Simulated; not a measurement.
The system is RbCl.

```
Rb Cl
1.0
     3.93597    0.00000    0.00000
     0.00000    3.93597    0.00000
     0.00000    0.00000    3.93597
Rb Cl
1 1
Direct
  0.00000 0.00000 0.00000
  0.50000 0.50000 0.50000
```

Measurements of this composition are mostly on another form, of space group No. 225.

| Property | Result |
| --- | --- |
| Program | unnamed code |
| Task | relaxation of cell and atoms |
| Functional | LDA |
| Potentials or basis | all-electron LAPW, relativistic spinors |
| Basis error allowed | 0.001 eV/atom |
| k mesh | 5 × 5 × 5 |
| Occupations | tetrahedron |
| Spin | spin-orbit coupling, no magnetisation |

At the start: volume 30.49 Å³/atom.

Question: Where does the relaxation end?

Answer: Over 5 steps the energy falls by 27.7 meV/atom and the volume is 27.11 Å³/atom (-11.1 %); space group Pm-3m (No. 221, to 0.05 Å).

The path:
```tsv
step	energy change (eV)	largest force (eV/Å)	volume (Å³)
1	0.0000	0.0000	60.98
2	-0.0401	0.0000	57.57
3	-0.0539	0.0000	53.29
4	-0.0553	0.0000	54.22
5	-0.0553	0.0000	54.22
```

Final structure:
```cif
data_structure
_symmetry_space_group_name_H-M 'P 1'
_symmetry_Int_Tables_number 1
_cell_length_a 3.7849
_cell_length_b 3.7849
_cell_length_c 3.7849
_cell_angle_alpha 90.000
_cell_angle_beta 90.000
_cell_angle_gamma 90.000
_cell_volume 54.22
loop_
_atom_site_label
_atom_site_type_symbol
_atom_site_fract_x
_atom_site_fract_y
_atom_site_fract_z
_atom_site_occupancy
Rb1 Rb 0.00000 0.00000 0.00000 1
Cl1 Cl 0.50000 0.50000 0.50000 1
```

Caveat: with tetrahedron occupations forces and stress needn't match the slope of the energy.

Run time: the LDA cell relaxation with spin-orbit coupling behind this (2 atoms in its input) took 59 s on one thread of Arm Neoverse V2, with a peak memory of 0.32 GiB. Command: `dft run input.yaml --threads 1 --pin off --max-ram 3072MiB --backend cpu --events-out ev --progress --plain --runs-dir out`. The host was shared, so the time is rough. The program was a development build.
